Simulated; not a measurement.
Debugging a convergence test of the k-point mesh of AlN, space group Fm-3m (the DFT code, driven from Python).

`run_kconv.py`:
```python
"""k-point test for AlN."""

from dataclasses import dataclass

import dft


@dataclass
class Settings:
    xc: str = "pbe"
    ecut: int = 510
    smearing: str = "Fixed"


opts = Settings()

system = (
    dft.Lattice.fcc(3.938)
    .space_group(225)
    .atom("Xx", (0.0, 0.0, 0.0))
    .atom("N", (0.5, 0.0, 0.0))
    .primitive()
)

calculation = system.calculation()
calculation = calculation.functional(opts.xc)
calculation = calculation.basis(opts.ecut)
calculation = calculation.occupations(opts.smearing)

rows = []
for value in [(3, 3, 3), (4, 4, 4), (6, 6, 6), (8, 8, 8), (10, 10, 10), (12, 12, 12)]:
    r = calculation.kpoints(mesh=value).run(threads=1, pin="off").report
    rows.append((value, r["free_energy_ev"] / len(r["lattice"]["sites"]), r["n_iterations"], r["n_kpoints"]))

print("        mesh   F/atom (eV)    iterations      k-points")
for row in rows:
    print(f"{str(row[0]):>12s}  {row[1]:12.5f}  {row[2]:12d}  {row[3]:12d}")

# the last row is the reference
for row in rows[:-1]:
    shift = 1000 * (row[1] - rows[-1][1])
    print(f"{row[0]}: {shift:+.2f} meV/atom" + ("  (within 1 meV)" if abs(shift) < 1 else ""))
```

Output of `python run_kconv.py`:
```text
Traceback (most recent call last):
  File "run_kconv.py", line 20, in <module>
    .atom("Xx", (0.0, 0.0, 0.0))
     ~~~~^^^^^^^^^^^^^^^^^^^^^^^
  ...
dft.errors.InputError: .atom('Xx'): `Xx` is not an element symbol (H … Og, case-exact)
```
(Library frames cut from the traceback.)

What is wrong, and how is it mended?

The fault: the element symbol isn't valid. The change:

```diff
--- before
+++ after
@@ -19,3 +19,3 @@
     .space_group(225)
-    .atom("Xx", (0.0, 0.0, 0.0))
+    .atom("Al", (0.0, 0.0, 0.0))
     .atom("N", (0.5, 0.0, 0.0))
```

The mended script runs so:

Running `python run_kconv.py` prints:
```text
        mesh   F/atom (eV)    iterations      k-points
   (3, 3, 3)    -461.68983             6             4
   (4, 4, 4)    -461.84886             6             8
   (6, 6, 6)    -461.88818             6            16
   (8, 8, 8)    -461.89055             6            29
(10, 10, 10)    -461.89073             6            47
(12, 12, 12)    -461.89075             6            72
(3, 3, 3): +200.91 meV/atom
(4, 4, 4): +41.88 meV/atom
(6, 6, 6): +2.56 meV/atom
(8, 8, 8): +0.20 meV/atom  (within 1 meV)
(10, 10, 10): +0.02 meV/atom  (within 1 meV)
```

This is a high-temperature or high-pressure form, not the ambient phase. The starting cell is as deposited in a crystallographic database; the results hold for this polymorph, which needn't be the stable one. Shifts are counted from the finest mesh, which is itself no proven limit. Hardware and time: 2.3 s on 1 thread of Arm Neoverse V2, on a shared host, peak memory 0.31 GiB.

(Lines on the test bed's own set-up are left out of the output.)
